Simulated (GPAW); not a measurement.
Crystal: SiC.

```
Si C
1.0
     3.07569    0.00000    0.00000
    -1.53785    2.66363    0.00000
     0.00000    0.00000   10.07065
Si C
4 4
Direct
  0.00000 0.00000 0.18789
  0.00000 0.00000 0.68789
  0.33333 0.66667 0.43784
  0.66667 0.33333 0.93784
  0.00000 0.00000 0.00046
  0.00000 0.00000 0.50046
  0.33333 0.66667 0.24980
  0.66667 0.33333 0.74980
```

The cell is a database's computed one.

```yaml
Program: GPAW 26.7.0
Task: relaxation of cell and atoms
Functional: OLYP
Dispersion: D3(BJ)
Potentials_or_basis: PAW data sets generated in the run's folder for this functional
Cutoff: 800 eV
Basis: pw
k_mesh: 6 × 6 × 2
Occupations: fermi-dirac, width 0.05 eV
Spin: no spin polarisation
```

At the start: pressure -11.6 GPa; volume 10.31 Å³/atom.

Q: How do energy, volume and symmetry change on relaxing?

A: Over 19 steps the energy falls by 19.2 meV/atom and the volume is 9.78 Å³/atom (-5.2 %); space group P6_3mc (No. 186, to 0.05 Å).

The path:
```csv
step,energy change (eV),largest force (eV/Å),pressure (GPa),volume (Å³)
1,0.0000,0.0051,-11.64,82.50
2,-0.0161,0.0039,-11.08,82.27
3,-0.0451,0.0018,-9.97,81.82
4,-0.0807,0.0028,-8.32,81.18
5,-0.1155,0.0032,-6.19,80.39
6,-0.1419,0.0022,-3.64,79.48
7,-0.1539,0.0004,-0.76,78.53
8,-0.1480,0.0006,2.30,77.56
9,-0.1481,0.0005,2.26,77.57
10,-0.1484,0.0005,2.20,77.59
11,-0.1489,0.0005,2.10,77.62
12,-0.1494,0.0006,1.97,77.66
13,-0.1501,0.0007,1.82,77.71
14,-0.1508,0.0007,1.64,77.77
15,-0.1515,0.0007,1.43,77.83
16,-0.1522,0.0008,1.18,77.91
17,-0.1529,0.0006,0.89,78.00
18,-0.1535,0.0003,0.54,78.11
19,-0.1539,0.0004,0.14,78.23
```

Final structure:
```xyz
8
Lattice="3.0225 0.0000 0.0000 -1.5112 2.6175 0.0000 0.0000 0.0000 9.8887" Properties=species:S:1:pos:R:3 pbc="T T T"
Si    0.0000    0.0000    1.8585
Si    0.0000    0.0000    6.8028
Si    0.0000    1.7450    4.3293
Si    1.5112    0.8725    9.2737
C     0.0000    0.0000    0.0044
C     0.0000    0.0000    4.9487
C     0.0000    1.7450    2.4702
C     1.5112    0.8725    7.4145
```

Caveat: the k mesh is coarse; the real-space grid changes only in steps as the cell moves.

Timing: the OLYP+D3(BJ) cell relaxation behind this (8 atoms in its input) took 6.9 min of wall time on one thread of Arm Neoverse V1. The host was shared with other jobs.
